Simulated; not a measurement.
# Relaxing Hg$_{4}$Pt

Method: DFT PBE, scalar-relativistic, plane waves, PAW. Run with 420 eV cutoff, 6×6×6 k-mesh, Gaussian smearing of 0.10 eV, no spin polarisation.

What was changed: biaxial strain in the a-b plane, c and atoms relaxed: -3.0 %.

Spin–orbit coupling is left out, which can shift energies with elements as heavy as these.

Input:

```yaml
crystal:
  lattice:
    - [6.1767073189, 0.0, 0.0]
    - [0.0, 6.1767073189, 0.0]
    - [0.0, 0.0, 6.4823588151]
  atoms:
    - { symbol: Hg, position: [0.25, 0.25, 0.25] }
    - { symbol: Hg, position: [0.75, 0.25, 0.25] }
    - { symbol: Hg, position: [0.25, 0.25, 0.75] }
    - { symbol: Hg, position: [0.25, 0.75, 0.25] }
    - { symbol: Hg, position: [0.75, 0.75, 0.75] }
    - { symbol: Hg, position: [0.25, 0.75, 0.75] }
    - { symbol: Hg, position: [0.75, 0.75, 0.25] }
    - { symbol: Hg, position: [0.75, 0.25, 0.75] }
    - { symbol: Pt, position: [0.0, 0.0, 0.0] }
    - { symbol: Pt, position: [0.5, 0.5, 0.5] }
basis:
  ecutwfc: 420
kpoints:
  mp_grid: { grid: [6, 6, 6] }
hamiltonian:
  xc: pbe
scf:
  occupations: { method: gaussian, width: 0.1 }
output:
  forces: true
  stress: true
  eigenvalues: true
relax:
  adjacent_minimum: "off"
  f_tol: 0.008
  max_steps: 40
  cell: { stress_tol: 0.05, fix: [a, b, gamma] }
```

F is the free energy. Steps run on the plane waves of an earlier cell, but the last one, and at times one on the way, on a freshly chosen basis, so a repeated geometry can differ a little in energy. The held parts of the cell keep their stress, so P needn't end at zero.

Steps:

| step | F − F(1) (eV) | largest force component (eV/Å) | V (Å³/atom) | P (GPa) |
| --- | --- | --- | --- | --- |
| 1 | 0.0000 | 0.000 | 24.731 | 3.01 |
| 2 | -0.0206 | 0.000 | 25.403 | 1.08 |
| 3 | -0.0250 | 0.000 | 25.227 | 1.55 |
| 4 | -0.0266 | 0.000 | 25.227 | 1.55 |
| 5 | -0.0266 | 0.000 | 25.212 | 1.59 |
| 6 | -0.0266 | 0.000 | 25.212 | 1.59 |

Relaxed structure:

```
CELL_PARAMETERS angstrom
6.17671 0.00000 0.00000
0.00000 6.17671 0.00000
0.00000 0.00000 6.60842
ATOMIC_POSITIONS crystal
Hg 0.25000 0.25000 0.25000
Hg 0.75000 0.25000 0.25000
Hg 0.25000 0.25000 0.75000
Hg 0.25000 0.75000 0.25000
Hg 0.75000 0.75000 0.75000
Hg 0.25000 0.75000 0.75000
Hg 0.75000 0.75000 0.25000
Hg 0.75000 0.25000 0.75000
Pt 0.00000 0.00000 0.00000
Pt 0.50000 0.50000 0.50000
```

Symmetry: I4/mmm, No. 139, tetragonal system. Conventional cell: a = 6.177 Å, b = 6.177 Å, c = 6.608 Å, α = 90.00°, β = 90.00°, γ = 90.00°. Hg (site symmetry 2/m) has 2 Pt at 2.74 Å and 4 Hg at 3.09 Å as nearest neighbours. Pt (site symmetry 4/mmm) has 8 Hg at 2.74 Å as nearest neighbours.

The run converged. The run took roughly 3 core-minutes.